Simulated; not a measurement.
GaSb: the effect of functional

GaSb:

```xyz
2
Lattice="-1.5241 2.6204 2.8342 1.5241 -2.6204 2.8342 1.5241 2.6204 -2.8342" Properties=species:S:1:pos:R:3 pbc="T T T"
Sb    0.0000    0.0000    2.8342
Ga    0.0000    0.0000    0.0000
```

Measurements of this composition are mostly on another form, of space group No. 216.

The cell isn't the ideal one: volume scaled by 0.94.

Alike in all runs:

```yaml
Program: an electronic-structure code
Task: single point
Potentials_or_basis: all-electron LAPW, scalar-relativistic
Cutoff: 235 eV (chosen from the basis error)
Basis_error_allowed: 0.001 eV/atom
k_mesh: 10 × 10 × 10
Occupations: fermi-dirac, width 0.05 eV
Spin: no spin polarisation
```

Problem. One run gave: pressure 2.0 GPa. Which functional did it use?
A. PBEsol
B. LDA
C. r2SCAN

Solution. C.

```tsv
functional	pressure (GPa)
LDA	-1.3
PBEsol	0.4
r2SCAN	2.0
```

Timing: 3 timed runs behind this (inputs of 2 atoms) took 20 to 26 s of wall time each, on one thread of Intel Xeon Platinum 8559C (Emerald Rapids). The hosts were shared, so the times are rough. The program was a development build.
